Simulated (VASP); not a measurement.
# MgO2 (Pa-3) in VASP: a series of runs, part 2 of 2

VASP 6.6.1. Earlier steps stand in the parts before.

## Step 3: Single point, PBE

Contents of INCAR:

```
PREC     = Accurate       # precision mode
ENCUT    = 520            # plane-wave cutoff, eV
EDIFF    = 1E-6           # SCF threshold, eV
ISMEAR   = 0              # smearing method
SIGMA    = 0.1            # smearing width, eV
LREAL    = F              # projectors in reciprocal space
LASPH    = T              # aspherical terms in the spheres
NELM     = 100            # most SCF steps
ALGO     = Normal         # electronic algorithm
ISIF     = 2              # what is computed and relaxed
LWAVE    = F              # write WAVECAR
LCHARG   = F              # write CHGCAR
GGA      = PE             # functional
NBANDS   = 40             # bands
```

Contents of KPOINTS:

```
Automatic mesh
0
Gamma
  4 4 4
```

Contents of POSCAR:

```
MgO2
1.0
    4.8286124700      0.0000000000      0.0000000000
    0.0000000000      4.8286124700      0.0000000000
    0.0000000000      0.0000000000      4.8286124700
Mg O
4 8
Direct
    0.0000000000      0.5000000000      0.5000000000
    0.5000000000      0.5000000000      0.0000000000
    0.5000000000      0.0000000000      0.5000000000
    0.0000000000      0.0000000000      0.0000000000
    0.4105755600      0.0894244400      0.9105755600
    0.0894244400      0.9105755600      0.4105755600
    0.9105755600      0.4105755600      0.0894244400
    0.5894244400      0.5894244400      0.5894244400
    0.4105755600      0.4105755600      0.4105755600
    0.0894244400      0.5894244400      0.9105755600
    0.9105755600      0.0894244400      0.5894244400
    0.5894244400      0.9105755600      0.0894244400
```

Potentials or basis: VASP PAW PBE potentials, release 64 (Mg, O).

On the command line:

```bash
$ cat potpaw_PBE.64/Mg/POTCAR potpaw_PBE.64/O/POTCAR > POTCAR
$ mpirun -np 1 vasp_std > vasp.out
```

OUTCAR:

```text
PREC = Accurate
   ENCUT = 520
   EDIFF = 1E-6
   ISMEAR = 0
   LREAL = F
   LASPH = T
   NELM = 100
   ISIF = 2
   GGA = PE

 ion  position               nearest neighbor table
   1  0.000  0.500  0.500-   6 2.07   7 2.07   8 2.07   9 2.07  10 2.07  11 2.07   2 3.41   3 3.41
                             4 3.41   2 3.41   4 3.41   3 3.41   4 3.41   4 3.41   2 3.41   3 3.41
   2  0.500  0.500  0.000-   5 2.07   7 2.07   8 2.07   9 2.07  10 2.07  12 2.07   1 3.41   3 3.41
                             4 3.41   1 3.41   3 3.41   3 3.41   4 3.41   3 3.41   1 3.41   4 3.41
   3  0.500  0.000  0.500-   5 2.07   6 2.07   8 2.07   9 2.07  11 2.07  12 2.07   1 3.41   2 3.41
                             4 3.41   2 3.41   4 3.41   1 3.41   2 3.41   2 3.41   1 3.41   4 3.41
   4  0.000  0.000  0.000-   5 2.07   6 2.07   7 2.07  10 2.07  11 2.07  12 2.07   1 3.41   2 3.41
                             3 3.41   1 3.41   3 3.41   1 3.41   2 3.41   1 3.41   2 3.41   3 3.41
   5  0.411  0.089  0.911-  12 1.50   3 2.07   4 2.07   2 2.07
   6  0.089  0.911  0.411-  11 1.50   3 2.07   4 2.07   1 2.07
   7  0.911  0.411  0.089-  10 1.50   2 2.07   4 2.07   1 2.07
   8  0.589  0.589  0.589-   9 1.50   2 2.07   3 2.07   1 2.07
   9  0.411  0.411  0.411-   8 1.50   2 2.07   3 2.07   1 2.07
  10  0.089  0.589  0.911-   7 1.50   2 2.07   4 2.07   1 2.07
  11  0.911  0.089  0.589-   6 1.50   3 2.07   4 2.07   1 2.07
  12  0.589  0.911  0.089-   5 1.50   3 2.07   4 2.07   2 2.07

  LATTYP: Found a simple cubic cell.
 ALAT       =     4.8286124700

  Lattice vectors:

 A1 = (   4.8286124700,   0.0000000000,   0.0000000000)
 A2 = (   0.0000000000,   4.8286124700,   0.0000000000)
 A3 = (   0.0000000000,   0.0000000000,   4.8286124700)

Analysis of symmetry for initial positions (statically):
=====================================================================
 Subroutine PRICEL returns:
 Original cell was already a primitive cell.

 Routine SETGRP: Setting up the symmetry group for a
 simple cubic supercell.

 Subroutine GETGRP returns: Found 24 space group operations
 (whereof  6 operations were pure point group operations)
 out of a pool of 48 trial point group operations.

The static configuration has the point symmetry S_6 .
 The point group associated with its full space group is T_h .

Analysis of symmetry for dynamics (positions and initial velocities):
=====================================================================
 Subroutine PRICEL returns:
 Original cell was already a primitive cell.

 Routine SETGRP: Setting up the symmetry group for a
 simple cubic supercell.

 Subroutine GETGRP returns: Found 24 space group operations
 (whereof  6 operations were pure point group operations)
 out of a pool of 48 trial point group operations.

The dynamic configuration has the point symmetry S_6 .
 The point group associated with its full space group is T_h .

 Subroutine INISYM returns: Found 24 space group operations
 (whereof  6 operations are pure point group operations),
 and found     1 'primitive' translations

----------------------------------------------------------------------------------------
[... 82 lines left out ...]
   number of dos      NEDOS =    301   number of ions     NIONS =     12
   total plane-waves  NPLWV =  46656
   dimension x,y,z NGX =    36 NGY =   36 NGZ =   36
   dimension x,y,z NGXF=    72 NGYF=   72 NGZF=   72
   ions per type =               4   8
   NGX,Y,Z   is equivalent  to a cutoff of  12.39, 12.39, 12.39 a.u.
   NGXF,Y,Z  is equivalent  to a cutoff of  24.79, 24.79, 24.79 a.u.
 SYSTEM =  unknown system
   PREC   = accura    normal or accurate (medium, high low for compatibility)
   ISTART =      0    job   : 0-new  1-cont  2-samecut
   ICHARG =      2    charge: 1-file 2-atom 10-const
   ISPIN  =      1    spin polarized calculation?
   LNONCOLLINEAR =      F non collinear calculations
   LSORBIT =      F    spin-orbit coupling
   LASPH  =      T    aspherical Exc in radial PAW
   ENCUT  =  520.0 eV  38.22 Ry    6.18 a.u.   8.98  8.98  8.98*2*pi/ulx,y,z
   NELM   =    100;   NELMIN=  2; NELMDL= -5     # of ELM steps
   EDIFF  = 0.1E-05   stopping-criterion for ELM
   LREAL  =      F    real-space projection
   EDIFFG = 0.1E-04   stopping-criterion for IOM
   NSW    =      0    number of steps for IOM
   IBRION =     -1    ionic relax: 0-MD 1-quasi-New 2-CG
   NFREE  =      0    steps in history (QN), initial steepest desc. (CG)
   ISIF   =      2    stress and relaxation
   ISYM   =      2    0-nonsym 1-usesym 2-fastsym
   POTIM  = 0.5000    time-step for ionic-motion
   TEBEG  =    0.0;   TEEND  =   0.0 temperature during run
   PSTRESS=    0.0 pullay stress
   NELECT =      56.0000    total number of electrons
   NUPDOWN=      -1.0000    fix difference up-down
   EMIN   =  10.00;   EMAX   =-10.00  energy-range for DOS
   EFERMI =   0.00;   METHOD = LEGACY
   ISMEAR =     0;   SIGMA  =   0.10  broadening in eV -4-tet -1-fermi 0-gaus
   EFERMI_NEDOS =   21; number of points for ismear=-14 and -15
   IALGO  =     38    algorithm
   IMIX   =      4    mixing-type and parameters
     AMIX     =   0.40;   BMIX     =  1.00
     AMIX_MAG =   1.60;   BMIX_MAG =  1.00
  volume/ion in A,a.u.               =       9.38        63.31
  Fermi-wavevector in a.u.,A,eV,Ry     =   1.297125  2.451211 22.892254  1.682533
  Thomas-Fermi vector in A             =   2.428537
   LORBIT       =      0    0 simple, 1 ext, 2 COOP (PROOUT), +10 PAW based schemes
   GGA     = PE    functional components
   LHFCALC =     F    Hartree Fock is set to
   AEXX    =    0.0000 exact exchange contribution
   IVDW    =     0    specifies the selected vdW correction
   LEPSILON=     F    determine dielectric tensor
   LRPA    =     F    only Hartree local field effects (RPA)
 non-spin polarized calculation
 Gauss-broadening in eV      SIGMA  =   0.10
  energy-cutoff  :      520.00
  volume of cell :      112.58
 maximum number of plane-waves:      3060
   NGX = 17   NGY = 17   NGZ = 17

 number of electron      56.0000108 magnetization

 Free energy of the ion-electron system (eV)
  ---------------------------------------------------
  ext. energy  EPLUGINS =         0.00000000
  ---------------------------------------------------
  free energy    TOTEN  =       -66.20583066 eV

  energy without entropy =      -66.20583066  energy(sigma->0) =      -66.20583066

 E-fermi :   3.3965     XC(G=0): -10.7869

 val. band max:        2.9457097440   @ k =   0.0000   0.0000   0.0000
 cond. band min:       6.8841915000   @ k =   0.2500   0.2500   0.2500
 fundamental gap:      3.9384817560
 Fermi energy:         3.3964659943

 k-point     1 :       0.0000    0.0000    0.0000
  band No.  band energies     occupation
      1     -18.1871      2.00000
      2     -17.3815      2.00000
      3     -17.3815      2.00000
      4     -17.3815      2.00000
      5     -11.7998      2.00000
      6     -11.7998      2.00000
[... 462 lines left out ...]
     39      14.3625      0.00000
     40      14.3625      0.00000

------------------------ aborting loop because EDIFF is reached ----------------------------------------

  FORCE on cell =-STRESS in cart. coord.  units (eV):
  Direction    XX          YY          ZZ          XY          YZ          ZX
  --------------------------------------------------------------------------------------
  -------------------------------------------------------------------------------------
  Total        3.7267170      3.7267170      3.7267170     -0.0000000      0.0000000      0.0000000
  in kB       53.0359004     53.0359004     53.0359004     -0.0000000      0.0000000      0.0000000
  external PRESSURE =      53.0359004 kB  Pullay stress =       0.0000000 kB

 VOLUME and BASIS-vectors are now :
 -----------------------------------------------------------------------------
  energy-cutoff  :      520.00
  volume of cell :      112.58
      direct lattice vectors                 reciprocal lattice vectors
     4.828612470  0.000000000  0.000000000     0.207098831  0.000000000  0.000000000
     0.000000000  4.828612470  0.000000000     0.000000000  0.207098831  0.000000000
     0.000000000  0.000000000  4.828612470     0.000000000  0.000000000  0.207098831

 POSITION                                       TOTAL-FORCE (eV/Angst)
 -----------------------------------------------------------------------------------
      0.00000      2.41431      2.41431         0.000000      0.000000     -0.000000
      2.41431      2.41431      0.00000         0.000000      0.000000     -0.000000
      2.41431      0.00000      2.41431         0.000000      0.000000     -0.000000
      0.00000      0.00000      0.00000         0.000000      0.000000     -0.000000
      1.98251      0.43180      4.39682        -0.049775      0.049775     -0.049775
      0.43180      4.39682      1.98251         0.049775     -0.049775     -0.049775
      4.39682      1.98251      0.43180        -0.049775     -0.049775      0.049775
      2.84610      2.84610      2.84610         0.049775      0.049775      0.049775
      1.98251      1.98251      1.98251        -0.049775     -0.049775     -0.049775
      0.43180      2.84610      4.39682         0.049775      0.049775     -0.049775
      4.39682      0.43180      2.84610        -0.049775      0.049775      0.049775
      2.84610      4.39682      0.43180         0.049775     -0.049775      0.049775
 -----------------------------------------------------------------------------------
    total drift:                                0.000000      0.000000      0.000000

  FREE ENERGIE OF THE ION-ELECTRON SYSTEM (eV)
  ---------------------------------------------------
  free  energy   TOTEN  =       -66.2058306624 eV

  energy  without entropy=      -66.2058306624  energy(sigma->0) =      -66.20583066
```

Run time: 45 s. Hardware: 1 thread of Intel Xeon Platinum 8259CL at 2.50GHz (Skylake/Cascade Lake), shared host; peak memory 0.21 GiB.

Results:

* Free energy: -66.2058 eV
* Pressure: 5.3 GPa
* Largest force: 0.086 eV/Å
* Band gap on the k mesh: 3.94 eV, indirect (least direct gap 4.13 eV)

Forces in eV/Å, atoms in the order of the input:
```
Mg   0.000  0.000  0.000
Mg   0.000  0.000  0.000
Mg   0.000  0.000  0.000
Mg   0.000  0.000  0.000
O   -0.050  0.050 -0.050
O    0.050 -0.050 -0.050
O   -0.050 -0.050  0.050
O    0.050  0.050  0.050
O   -0.050 -0.050 -0.050
O    0.050  0.050 -0.050
O   -0.050  0.050  0.050
O    0.050 -0.050  0.050
```

A k mesh can miss the band edges. PBE gaps usually lie below the measured ones, often by a third to a half.
